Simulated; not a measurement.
Set up this calculation, as the native input.

```yaml
Task: single point
Functional: PBE
Potentials_or_basis: built-in PAW
Cutoff: "420 eV (not typed: the program's choice for these potentials)"
k_mesh: 8 × 8 × 8
Occupations: fermi-dirac, width 0.05 eV
Spin: collinear spin, random start
Starting_moments: "[2.68, -3.35, 1.58, 0.0] μB"
```

AlFe3:

```
CELL_PARAMETERS angstrom
0.00000 2.88714 2.88714
2.88714 0.00000 2.88714
2.88714 2.88714 0.00000
ATOMIC_POSITIONS crystal
Fe 0.75000 0.75000 0.75000
Fe 0.25000 0.25000 0.25000
Fe 0.50000 0.50000 0.50000
Al 0.00000 0.00000 0.00000
```

The cell comes from a database or a generator and needn't be the stable form of this composition.

These files were run (other wordings do the same):

input.yaml

```yaml
crystal:
  lattice:
    - [0.0, 2.8871421494, 2.8871421494]
    - [2.8871421494, 0.0, 2.8871421494]
    - [2.8871421494, 2.8871421494, 0.0]
  atoms:
    - { symbol: Fe, position: [0.75, 0.75, 0.75], spin: 2.68 }
    - { symbol: Fe, position: [0.25, 0.25, 0.25], spin: -3.35 }
    - { symbol: Fe, position: [0.5, 0.5, 0.5], spin: 1.58 }
    - { symbol: Al, position: [0.0, 0.0, 0.0] }
hamiltonian:
  xc: pbe
  pseudopotentials: { kind: paw }
magnetization:
  spin_polarized: true
kpoints:
  mp_grid: { grid: [8, 8, 8] }
scf:
  occupations: { method: fermi_dirac, width: 0.05 }
output:
  forces: true
  stress: true
  eigenvalues: true
  write_density: true
  write_potential: true
  elf: true
  volumetric_format: npy
```

Potentials or basis: built-in PAW.

Run with:

```console
$ dft run input.yaml --threads 2 --pin off --max-ram 5632MiB --backend cpu --events-out ev --progress --plain --runs-dir out
```

Results of the run:

```
Pressure               : -2.8 GPa
Band gap on the k mesh : none (metal or under the smearing width)
Net moment             : 6.06 μB per cell
Absolute moment        : 6.73 μB per cell
Site moments           : Fe +1.97, +2.42; Al -0.09 μB
```

Caveat: the starting moments weren't kept.

Wall time 16 s on 2 threads of Intel(R) Xeon(R) Platinum 8259CL CPU @ 2.50GHz (Skylake/Cascade Lake), with other jobs on the host, peak memory 0.5 GiB.
